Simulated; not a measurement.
## WS2: the effect of functional

Crystal: WS2.

```
W S
1.0
     1.59978    0.92363    6.24444
    -1.59978    0.92363    6.24444
     0.00000   -1.84727    6.24444
W S
1 2
Direct
  0.00000 0.00000 0.00000
  0.58100 0.58100 0.58100
  0.75030 0.75030 0.75030
```

Measurements of this composition are mostly on another form, of space group No. 194.

The cell isn't the ideal one: volume scaled by 1.04.

Alike in all runs:

```yaml
Program: an electronic-structure code
Task: single point
Potentials_or_basis: all-electron LAPW, scalar-relativistic
Basis_error_allowed: 0.002 eV/atom
k_mesh: 10 × 10 × 10
Occupations: fermi-dirac, width 0.05 eV
Spin: no spin polarisation
```

```csv
functional,cutoff,gap on the mesh (eV),pressure (GPa),largest force (eV/Å)
LDA,257 eV (chosen from the basis error),?,?,?
PBEsol,256 eV (chosen from the basis error),1.06,-6.6,1.00
r2SCAN,256 eV (chosen from the basis error),1.21,-3.8,1.00
```

Problem. What does the run with functional LDA give?

Solution. gap on the mesh 1.03 eV; pressure -9.4 GPa; largest force 1.18 eV/Å.

Caveats: spin-orbit coupling is left out, which moves the levels of the heavy elements; forces of over 1 eV/Å show positions far from the minimum, so gaps and moduli don't describe the material at rest (some runs).

A k mesh can miss the band edges.

Wall times with 3 atoms in the input: LDA single point, 47 s on 2 threads of Arm Neoverse V2; r2SCAN single point, 50 s on 2 threads of Arm Neoverse V2; PBEsol single point, 75 s on 2 threads of Arm Neoverse V1. This isn't a like-for-like benchmark. The hosts were shared, so the times are rough. The program was a development build.
